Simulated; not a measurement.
# SiNi3 (R-3m): further runs

Runs on SiNi3. Level: LDA. Tasks: single point, equation of state.

Everything below comes from runs of the program. Logs are shortened: lines on timing, memory, paths and dates and some standing lists are left out, and cuts for length are marked.

## 1. The structure

Symmetry: R-3m, No. 166, trigonal system. The conventional cell has a = 2.586 Å, b = 2.586 Å, c = 22.986 Å, α = 90.00°, β = 90.00°, γ = 120.00°. Ni (site symmetry 3m) has 3 Si at 2.34 Å and 9 Ni at 2.52 to 2.59 Å as nearest neighbours. Around Ni (site symmetry -3m) lie 12 Ni at 2.52 to 2.59 Å. Around Si (site symmetry -3m) lie 6 Ni at 2.34 Å and 6 Si at 2.59 Å.

The cell comes from a database or a generator and needn't be the stable form of this composition.

## 2. Single point, LDA, collinear spin, ferromagnetic start, 10.42 Å³/atom (volume scaled by 0.94)

File input.yaml:

```yaml
crystal:
  lattice:
    - [1.2664129658, 0.7311638667, 7.5055783138]
    - [-1.2664129658, 0.7311638667, 7.5055783138]
    - [0.0, -1.4623277334, 7.5055783138]
  atoms:
    - { symbol: Ni, position: [0.254733, 0.254733, 0.254733], spin: 1.0 }
    - { symbol: Ni, position: [0.5, 0.5, 0.5], spin: 1.0 }
    - { symbol: Ni, position: [0.745267, 0.745267, 0.745267], spin: 1.0 }
    - { symbol: Si, position: [0.0, 0.0, 0.0] }
hamiltonian:
  xc: lda
  pseudopotentials: { kind: paw }
magnetization:
  spin_polarized: true
kpoints:
  mp_grid: { grid: [12, 12, 12] }
scf:
  occupations: { method: fermi_dirac, width: 0.05 }
output:
  forces: true
  stress: true
  eigenvalues: true
```

Potentials or basis: built-in PAW.

The run is started by

```console
$ dft run input.yaml --threads 2 --pin off --max-ram 5632MiB --backend cpu --events-out ev --progress --plain --runs-dir out
```

The program printed:

```text
Warning: RAYON_NUM_THREADS=2 ignored (pool sized by the plan → 2); use --threads N
basis.fft_grid_basis auto: the FFT boxes are laid along the combinations [[1, 0, -1], [0, 1, -1], [0, 0, 1]] of the cell's own vectors, 2.533, 2.533 and 7.647 Å long. The dense box has 18×18×54 points. Along the cell's own vectors, as sized, it would have 54×54×54, 9.00 times as many. Of the 12 symmetry operations that the crystal satisfies within crystal.symmetry.tolerance (time reversal apart; of a slab, those that keep its plane) the dense box along the cell's own vectors carries 12, and the one as laid loses 8 of those. basis.fft_grid_basis: typed keeps the cell's own vectors: state it where this run's energies or levels are differenced outside the engine with another run's, or held beside a run that keeps those vectors.
Engine: dft, x86_64-unknown-linux-gnu
Pseudopotentials: kind: paw
Pseudopotential: Ni, paw, valence charge 18, recommended cutoff 420 eV (normal), Ni.paw
Pseudopotential: Si, paw, valence charge 4, recommended cutoff 420 eV (normal), Si.paw
Functional definition: SPW92
  exchange = slater_x
  correlation = pw_c
Crystal: 4 atoms, lattice volume = 41.699 Å³
Basis set: ecut = 420 eV, 841 PW (Γ), FFT grids on a1−a3, a2−a3, a3
Bands: 37, of which v1, the nominal top of the filled ones, is band 29 counted from 1 (28 counted from 0)
Symmetry: 12 space group operations
Space group: R-3m (ITA 166), of the structure as read, at distance tolerance 3.5e-5 Å
Magnetic group: BNS 166.97 (UNI 1327), of the structure as read, at distance tolerance 3.5e-5 Å
k-points: 189 of 1728
Non-local potential: Ni, projectors of the file, l = 0: 3, l = 1: 2, l = 2: 3, l = 3: 1
Non-local potential: Si, projectors of the file, l = 0: 2, l = 1: 2, l = 2: 2
PAW form: soft (Blöchl's): semilocal exchange-correlation on the pseudo side does not see the compensation charge
PAW frozen core: Ni, regenerated for the run's functional, and the local potential with it (the file was generated under x = pbe(κ = 0.804, μ = 0.2195149727645171), c = pbe(β = 0.06672455060314922))
PAW frozen core: Si, regenerated for the run's functional, and the local potential with it (the file was generated under x = pbe(κ = 0.804, μ = 0.2195149727645171), c = pbe(β = 0.06672455060314922))
PAW one-centre angular grid: Ni, 590 points (default); XC on 64 Gauss nodes
PAW one-centre angular grid: Si, 110 points (default); XC on 64 Gauss nodes
Initial density: superposition of atomic densities (chi_scale 0.1, normalization cell)
Starting moments: Σ|m| = 3 μB on 3 of 4 sites
Initial wavefunctions: pseudopotential atomic-orbital guess
Functional: x = slater, c = lda
SCF iter   1: F=—  HF=-17926.992569 eV  |F-HF|=—  |Δ(HF+E_count)|=         —  Δρ=1.16e-1 (↑1.16e-1 ↓3.32e-2)  dr2=4.02e0  dr2_m=1.37e0  M=1.388 μB ∫|m|=1.518 μB  β_m=0.30  ethr=3.10e-3  ⟨swp⟩=5.7  Hψ=50881  notcnv=0  defer=7
Mixer restart at iter 1: flushing history
preconditioner: auto → Kerker (q_TF=auto, 2.883 Å⁻¹)  [metal: Δε(μ)=0.001 eV  Ē_g=8.656 eV  σ=0.050 eV  W_gap=0.01  n_scr=12 (ndim 8)  ℏωp=33.5 eV  f_vac=0.000  D(μ)=4.71/eV (n_scr^D=58)]
spin=Collinear: Kerker preconditioning applied to the charge; magnetization (m = ρ↑ − ρ↓) channel mixes plain (no charge-response kernel on spin).
SCF iter   2: F=—  HF=-17925.826185 eV  |F-HF|=—  |Δ(HF+E_count)|=    1.17e0  Δρ=7.52e-2 (↑5.07e-2 ↓7.52e-2)  dr2=3.72e-1  dr2_m=1.42e0  M=0.975 μB ∫|m|=1.092 μB  β_m=0.38  ethr=3.10e-3  ⟨swp⟩=2.2  Hψ=24920  notcnv=0  defer=627
SCF iter   3: F=—  HF=-17927.523333 eV  |F-HF|=—  |Δ(HF+E_count)|=    1.70e0  Δρ=6.32e-2 (↑3.68e-2 ↓6.32e-2)  dr2=4.74e-1  dr2_m=9.06e-1  M=0.771 μB ∫|m|=0.877 μB  β_m=0.19  ethr=6.42e-4  ⟨swp⟩=2.5  Hψ=23514  notcnv=0  defer=644
SCF iter   4: F=—  HF=-17928.524709 eV  |F-HF|=—  |Δ(HF+E_count)|=    1.00e0  Δρ=4.68e-2 (↑3.05e-2 ↓4.68e-2)  dr2=2.98e-1  dr2_m=5.37e-1  M=0.664 μB ∫|m|=0.756 μB  β_m=0.47  ethr=6.42e-4  ⟨swp⟩=2.4  Hψ=21095  notcnv=0  defer=660
SCF iter   5: F=—  HF=-17929.665799 eV  |F-HF|=—  |Δ(HF+E_count)|=    1.14e0  Δρ=2.62e-2 (↑7.71e-3 ↓2.62e-2)  dr2=4.19e-1  dr2_m=6.34e-2  M=0.277 μB ∫|m|=0.326 μB  β_m=0.45  ethr=5.14e-4  ⟨swp⟩=3.0  Hψ=27559  notcnv=0  defer=701
SCF iter   6: F=—  HF=-17929.613731 eV  |F-HF|=—  |Δ(HF+E_count)|=   5.21e-2  Δρ=1.05e-2 (↑1.05e-2 ↓8.74e-3)  dr2=2.38e-2  dr2_m=2.54e-2  M=0.191 μB ∫|m|=0.223 μB  β_m=0.38  ethr=5.14e-4  ⟨swp⟩=2.2  Hψ=20716  notcnv=0  defer=734
SCF iter   7: F=-17929.540867 eV  HF=-17929.564143 eV  |F-HF|=2.33e-2  |Δ(HF+E_count)|=   4.96e-2  Δρ=1.98e-2 (↑1.98e-2 ↓8.06e-3)  dr2=4.42e-2  dr2_m=6.50e-2  M=-0.068 μB ∫|m|=0.081 μB  β_m=0.73  ethr=4.11e-5  ⟨swp⟩=2.8  Hψ=29581  notcnv=0  defer=758
SCF iter   8: F=-17929.564022 eV  HF=-17929.633535 eV  |F-HF|=6.95e-2  |Δ(HF+E_count)|=   6.94e-2  Δρ=9.29e-3 (↑8.49e-3 ↓9.29e-3)  dr2=7.43e-2  dr2_m=2.24e-3  M=0.088 μB ∫|m|=0.102 μB  β_m=0.58  ethr=4.11e-5  ⟨swp⟩=2.7  Hψ=28541  notcnv=0  defer=750
SCF iter   9: F=-17929.622158 eV  HF=-17929.623794 eV  |F-HF|=1.64e-3  |Δ(HF+E_count)|=   9.74e-3  Δρ=1.62e-3 (↑1.62e-3 ↓1.47e-3)  dr2=1.45e-3  dr2_m=4.46e-4  M=0.073 μB ∫|m|=0.085 μB  β_m=0.79  ethr=4.11e-5  ⟨swp⟩=2.0  Hψ=22386  notcnv=0  defer=750
[... 19 lines left out ...]
spin=Collinear: Kerker preconditioning applied to the charge; magnetization (m = ρ↑ − ρ↓) channel mixes plain (no charge-response kernel on spin).
SCF iter   2: F=—  HF=-17929.623841 eV  |F-HF|=—  |Δ(HF+E_count)|=   1.47e-4  Δρ=7.40e-3 (↑7.40e-3 ↓6.75e-3)  dr2=8.35e-2  dr2_m=2.90e-3  M=0.371 μB ∫|m|=0.426 μB  ethr=1.72e-6  ⟨swp⟩=1.6  Hψ=58882  notcnv=0
SCF iter   3: F=—  HF=-17929.623674 eV  |F-HF|=—  |Δ(HF+E_count)|=   1.67e-4  Δρ=1.23e-3 (↑5.33e-4 ↓1.23e-3)  dr2=1.73e-3  dr2_m=5.59e-5  M=0.073 μB ∫|m|=0.084 μB  ethr=1.72e-6  ⟨swp⟩=1.4  Hψ=32218  notcnv=0
an SCF towards Hund's moment on open shells that bore less, with the run's symmetry operations kept, reached no lower state that the run goes on to. This is no proof of a minimum
at 2 of the mixer's solves, the last at iteration 10, it left a direction of its history that read negative out of its fit and stepped the other way along it
WARN: the starting moments were not kept: the SCF closed with an absolute magnetisation of 2.6e-5 μB, where they sum to 3 μB in size (3 sites). That is at most 0.1 of that sum. Measured as dr2_m measures the in/out step, that magnetisation stands 1.1e-9 eV from none, at or under the dr2_threshold of 1.0e-7 eV: it is no larger than a step whose dr2_m would equal this threshold. The system may hold no moment; this SCF shows only that its start led to no more than that. To try another start: raise the starting moments (crystal.atoms[].spin, magnetization.per_species, magnetization.initial_magnetization, or on a non-collinear deck that types none of these the spinor_matrix: blocks that start its atoms; where the total moment is fixed, keep their sum and leave initial_magnetization as it is; typed ones take the place of any that the run laid by itself, positive ones on a crystal's lanthanoids without a Hubbard term where scf.initial_density.shell_occupations: [] is typed) or, if the notice of its spin-set hold's release reads "site moments contracting" or "site moments show no strong build", lengthen the hold (scf.mixing.spin_hold: { on: { confirm: 4 } }). Each may lead to a state that holds a moment. A second SCF, from the converged charge density, with the starting moments and any scf.initial_density.shell_occupations laid on it anew, would have followed, and was not run: the deck does not ask for one (magnetization.retry_lost_moments is false, the default). To let it run, set magnetization.retry_lost_moments: true and run the deck again, where that key's refused combinations let it; where memory then withholds it, that run's warning says so.
SCF converged after 20 iterations
Magnetization: 0.0000 μB (29.0000 up, 29.0000 down)
Absolute magnetization: 0.0000 μB (∫|ρ↑−ρ↓|, with the PAW one-centre terms)
Spin contamination: 0.0000 ħ² per cell (⟨S²⟩ above its minimum at these occupations)
Per-site moments (μB) at R_I (Å): [(2.678518288847435e-6, 0.9470155018269144), (1.9135385683067124e-5, 1.0163381973726546), (2.6785182886849715e-6, 0.9470155018269143), (-1.2331735509380393e-7, 0.9470155018269143)]
Free energy (F): -17929.623694 eV
Harris-Foulkes:  -17929.623694 eV  (|F-HF|=4.22e-10)
Internal energy: -17929.590165 eV  (E = F + TS)
E sigma→0 (E₀):  -17929.606929 eV
Entropy (-TS):   -0.033529 eV (-8.382 meV/atom)
Fermi energy:    17.838485 eV
--- Per-component energies (eV) ---
  E_band       = -819.152475
  E_kinetic    = 903.466018
  E_local      = -12355.274028  (includes V_loc(G=0)·N_el)
  E_nonlocal   = 1943.059654
  E_hartree    = 5327.478825
  E_xc         = -314.113863
  E_vxc        = -382.885272  (∫ρ·V_xc dr)
  E_paw        = -5177.023743  (= ΣΔE_a)
  E_vpaw       = -1582.479613  (= ΣTr[D̂ρ^β])
  E_aug_tail   = 0.001293  (compensation charges beyond the density's cutoff)
  E_ewald      = -8258.571012
  E_core_change = 1.386692  (= ΣΔE_core)
  E_smearing   = -0.033529  (= −TS)
  E_closure    = 0.000000  (closes the sum)
  Σ components = -17929.623694   (vs F -17929.623694, Δ=0.00e0)
--- Forces (eV/Å), atoms counted from 1 ---
  atom   1  Ni    -0.00000000    -0.00000000    -0.09925144
  atom   2  Ni     0.00000000     0.00000000     0.00000000
  atom   3  Ni     0.00000000     0.00000000     0.09925144
  atom   4  Si     0.00000000     0.00000000     0.00000000
  max |Σ_I F_I| component: 1.68e-29 eV/Å
--- Stress (GPa, compression-positive) ---
        0.026557       0.000000      -0.000000
       -0.000000       0.026557       0.000000
       -0.000000      -0.000000      -0.438176
  P = ⅓ Tr σ = -0.1284 GPa (-1.284 kbar)
--- Band table (eV; the first three rows and the last of 378) ---
  k-point 0 ↑: bands = ["-84.7029", "-84.7023", "-84.2997", "-45.7702", "-45.7605", "-45.3505", "-45.3505", "-45.3499", "-45.3499", "-45.0934", "-45.0557", "-45.0557", "3.5758", "9.3494", "10.1024", "13.1426", "14.7692", "15.6523", "15.6523", "15.7695", "15.7695", "15.7983", "15.8601", "15.8601", "16.5018", "16.5018", "16.5194", "16.6924", "16.6924", "17.4095", "17.4095", "22.1223", "30.3597", "30.5009", "30.5009", "31.0755", "31.0755"]
  k-point 1 ↑: bands = ["-84.7016", "-84.7010", "-84.2985", "-45.7683", "-45.7594", "-45.3604", "-45.3601", "-45.3529", "-45.3523", "-45.0922", "-45.0650", "-45.0580", "3.7793", "9.5481", "10.3310", "13.2863", "14.7713", "15.5259", "15.5800", "15.6549", "15.7317", "15.8544", "15.8931", "15.9239", "16.1003", "16.4364", "16.4897", "16.7343", "16.8127", "17.4143", "18.0693", "22.2192", "27.8661", "28.9562", "30.2631", "31.9408", "32.9557"]
  k-point 2 ↑: bands = ["-84.6981", "-84.6976", "-84.2952", "-45.7631", "-45.7564", "-45.3887", "-45.3869", "-45.3598", "-45.3589", "-45.0906", "-45.0892", "-45.0643", "4.3845", "10.1322", "10.9764", "13.6646", "14.7279", "15.0634", "15.1945", "15.4000", "15.7905", "15.8540", "16.0483", "16.0724", "16.1530", "16.3399", "16.3736", "16.8502", "16.9883", "17.4219", "19.1576", "22.5121", "24.7074", "27.4891", "29.5630", "31.6214", "32.3148"]
  k-point 188 ↓: bands = ["-84.7028", "-84.7024", "-84.2997", "-45.7712", "-45.7594", "-45.3505", "-45.3505", "-45.3498", "-45.3498", "-45.0934", "-45.0557", "-45.0557", "3.5971", "8.6123", "11.8690", "12.3363", "14.6596", "15.6353", "15.6353", "15.7843", "15.7843", "15.7907", "15.7989", "15.8830", "15.8830", "16.4386", "16.4386", "16.7331", "16.7331", "17.4115", "17.4115", "24.3760", "26.8324", "30.5084", "30.5084", "31.0671", "31.0671"]
```

Run time: 51 s. Hardware: 2 threads of AMD EPYC 7R13 (Zen 3), shared host; peak memory 1.9 GiB.

What came out:

* Free energy: -17929.6237 eV
* Pressure: -0.1 GPa
* Largest force: 0.099 eV/Å
* Band gap on the k mesh: none (metal or under the smearing width)
* Net moment: 0.00 μB per cell
* Absolute moment: 0.00 μB per cell

Caveat: the PAW data sets come from PBE, with cores solved anew for the run's functional, which leaves a small shift of forces and pressure; the starting moments weren't kept.

## 3. Single point, LDA, collinear spin, ferromagnetic start, 10.65 Å³/atom (volume scaled by 0.96)

Changes to input.yaml since step 2:

```diff
@@ -2,5 +2,5 @@
   lattice:
-    - [1.2664129658, 0.7311638667, 7.5055783138]
-    - [-1.2664129658, 0.7311638667, 7.5055783138]
-    - [0.0, -1.4623277334, 7.5055783138]
+    - [1.2753316608, 0.7363130776, 7.5584362406]
+    - [-1.2753316608, 0.7363130776, 7.5584362406]
+    - [0.0, -1.4726261553, 7.5584362406]
   atoms:
```

Potentials or basis: built-in PAW.

The run is started by

```console
$ dft run input.yaml --threads 2 --pin off --max-ram 5632MiB --backend cpu --events-out ev --progress --plain --runs-dir out
```

Wall time 51 s (2 threads of AMD EPYC 7R13 (Zen 3), shared host); peak memory 1.9 GiB.

The run converged. Its results:

```yaml
Free_energy: -17929.6098 eV
Pressure: -4.8 GPa
Largest_force: 0.026 eV/Å
Band_gap_on_the_k_mesh: none (metal or under the smearing width)
Net_moment: 0.00 μB per cell
Absolute_moment: 0.00 μB per cell
```

Caveat: the PAW data sets come from PBE, with cores solved anew for the run's functional, which leaves a small shift of forces and pressure; the starting moments weren't kept.

## 4. Single point, LDA, collinear spin, ferromagnetic start, 10.87 Å³/atom (volume scaled by 0.98)

Changes to input.yaml since step 3:

```diff
@@ -2,5 +2,5 @@
   lattice:
-    - [1.2753316608, 0.7363130776, 7.5584362406]
-    - [-1.2753316608, 0.7363130776, 7.5584362406]
-    - [0.0, -1.4726261553, 7.5584362406]
+    - [1.2841273295, 0.7413912593, 7.6105650344]
+    - [-1.2841273295, 0.7413912593, 7.6105650344]
+    - [0.0, -1.4827825187, 7.6105650344]
   atoms:
```

The run is started by

```console
$ dft run input.yaml --threads 2 --pin off --max-ram 5632MiB --backend cpu --events-out ev --progress --plain --runs-dir out
```

It took 25 s on 2 threads of AMD EPYC 7R13 (Zen 3), shared host; peak memory 0.76 GiB.

Results (log left out):

```
Free energy            : -17929.5717 eV
Pressure               : -8.9 GPa
Largest force          : 0.043 eV/Å
Band gap on the k mesh : none (metal or under the smearing width)
Net moment             : 0.00 μB per cell
Absolute moment        : 0.00 μB per cell
```

Caveat: the PAW data sets come from PBE, with cores solved anew for the run's functional, which leaves a small shift of forces and pressure; the starting moments weren't kept.

## 5. Single point, LDA, collinear spin, ferromagnetic start, 11.09 Å³/atom

Changes to input.yaml since step 4:

```diff
@@ -2,5 +2,5 @@
   lattice:
-    - [1.2841273295, 0.7413912593, 7.6105650344]
-    - [-1.2841273295, 0.7413912593, 7.6105650344]
-    - [0.0, -1.4827825187, 7.6105650344]
+    - [1.2928041287, 0.7464008117, 7.661989331]
+    - [-1.2928041287, 0.7464008117, 7.661989331]
+    - [0.0, -1.4928016234, 7.661989331]
   atoms:
```

The run is started by

```console
$ dft run input.yaml --threads 2 --pin off --max-ram 5632MiB --backend cpu --events-out ev --progress --plain --runs-dir out
```

It took 25 s on 2 threads of AMD EPYC 7R13 (Zen 3), shared host; peak memory 0.78 GiB.

The run converged. Its results:

* Free energy: -17929.5122 eV
* Pressure: -12.5 GPa
* Largest force: 0.107 eV/Å
* Band gap on the k mesh: none (metal or under the smearing width)
* Net moment: 0.20 μB per cell
* Absolute moment: 0.23 μB per cell
* Site moments: Ni +0.02, +0.16; Si -0.00 μB

Caveat: the PAW data sets come from PBE, with cores solved anew for the run's functional, which leaves a small shift of forces and pressure; the starting moments weren't kept.

## 6. Single point, LDA, collinear spin, ferromagnetic start, 11.31 Å³/atom (volume scaled by 1.02)

Changes to input.yaml since step 5:

```diff
@@ -2,5 +2,5 @@
   lattice:
-    - [1.2928041287, 0.7464008117, 7.661989331]
-    - [-1.2928041287, 0.7464008117, 7.661989331]
-    - [0.0, -1.4928016234, 7.661989331]
+    - [1.301365995, 0.7513440075, 7.712732461]
+    - [-1.301365995, 0.7513440075, 7.712732461]
+    - [0.0, -1.502688015, 7.712732461]
   atoms:
@@ -23 +23,5 @@
   eigenvalues: true
+  write_density: true
+  write_potential: true
+  elf: true
+  volumetric_format: npy
```

Potentials or basis: built-in PAW.

The run is started by

```console
$ dft run input.yaml --threads 2 --pin off --max-ram 5632MiB --backend cpu --events-out ev --progress --plain --runs-dir out
```

Wall time 29 s (2 threads of AMD EPYC 7R13 (Zen 3), shared host); peak memory 0.77 GiB.

It converged, with:

- Free energy: -17929.4340 eV
- Pressure: -15.7 GPa
- Largest force: 0.165 eV/Å
- Band gap on the k mesh: none (metal or under the smearing width)
- Net moment: 0.32 μB per cell
- Absolute moment: 0.37 μB per cell
- Site moments: Ni +0.04, +0.26; Si -0.00 μB

Caveat: the PAW data sets come from PBE, with cores solved anew for the run's functional, which leaves a small shift of forces and pressure.

## 7. Single point, LDA, collinear spin, ferromagnetic start, 11.53 Å³/atom (volume scaled by 1.04)

Changes to input.yaml since step 6:

```diff
@@ -2,5 +2,5 @@
   lattice:
-    - [1.301365995, 0.7513440075, 7.712732461]
-    - [-1.301365995, 0.7513440075, 7.712732461]
-    - [0.0, -1.502688015, 7.712732461]
+    - [1.3098166603, 0.7562230014, 7.7628165427]
+    - [-1.3098166603, 0.7562230014, 7.7628165427]
+    - [0.0, -1.5124460028, 7.7628165427]
   atoms:
@@ -23,5 +23 @@
   eigenvalues: true
-  write_density: true
-  write_potential: true
-  elf: true
-  volumetric_format: npy
```

The run is started by

```console
$ dft run input.yaml --threads 2 --pin off --max-ram 5632MiB --backend cpu --events-out ev --progress --plain --runs-dir out
```

Wall time 22 s (2 threads of AMD EPYC 7R13 (Zen 3), shared host); peak memory 0.78 GiB.

The run converged. Its results:

- Free energy: -17929.3393 eV
- Pressure: -18.5 GPa
- Largest force: 0.217 eV/Å
- Band gap on the k mesh: none (metal or under the smearing width)
- Net moment: 0.41 μB per cell
- Absolute moment: 0.46 μB per cell
- Site moments: Ni +0.06, +0.31; Si -0.00 μB

Caveat: the PAW data sets come from PBE, with cores solved anew for the run's functional, which leaves a small shift of forces and pressure.

## 8. Single point, LDA, collinear spin, ferromagnetic start, 11.76 Å³/atom (volume scaled by 1.06)

Changes to input.yaml since step 7:

```diff
@@ -2,5 +2,5 @@
   lattice:
-    - [1.3098166603, 0.7562230014, 7.7628165427]
-    - [-1.3098166603, 0.7562230014, 7.7628165427]
-    - [0.0, -1.5124460028, 7.7628165427]
+    - [1.3181596665, 0.7610398383, 7.8122625671]
+    - [-1.3181596665, 0.7610398383, 7.8122625671]
+    - [0.0, -1.5220796766, 7.8122625671]
   atoms:
```

The run is started by

```console
$ dft run input.yaml --threads 2 --pin off --max-ram 5632MiB --backend cpu --events-out ev --progress --plain --runs-dir out
```

Run time: 22 s. Hardware: 2 threads of AMD EPYC 7R13 (Zen 3), shared host; peak memory 0.79 GiB.

The run converged. Its results:

| Property | Result |
| --- | --- |
| Free energy | -17929.2300 eV |
| Pressure | -20.9 GPa |
| Largest force | 0.264 eV/Å |
| Band gap on the k mesh | none (metal or under the smearing width) |
| Net moment | 0.47 μB per cell |
| Absolute moment | 0.54 μB per cell |
| Site moments | Ni +0.07, +0.36; Si -0.00 μB |

Caveat: the PAW data sets come from PBE, with cores solved anew for the run's functional, which leaves a small shift of forces and pressure.

## 9. Equation of state, LDA, collinear spin, ferromagnetic start

Potentials or basis: built-in PAW.

No new run: the results of the series are fitted here.

Results:

```
Equilibrium volume                        : 10.42 Å³/atom (rough: see the caveat)
Bulk modulus at fixed shape and positions : 234 GPa (rough)
```

Energy against volume, from the lowest point:
```csv
volume (Å³/atom),energy (meV/atom)
10.425,0.00
10.647,3.47
10.868,12.99
11.090,27.87
11.312,47.43
11.534,71.10
11.756,98.42
```

Caveat: the minimum lies near or beyond the end of the volumes run; the cell was scaled at fixed shape and fractional positions, which overstates the stiffness of a crystal with free parameters, most of all of layers and chains.
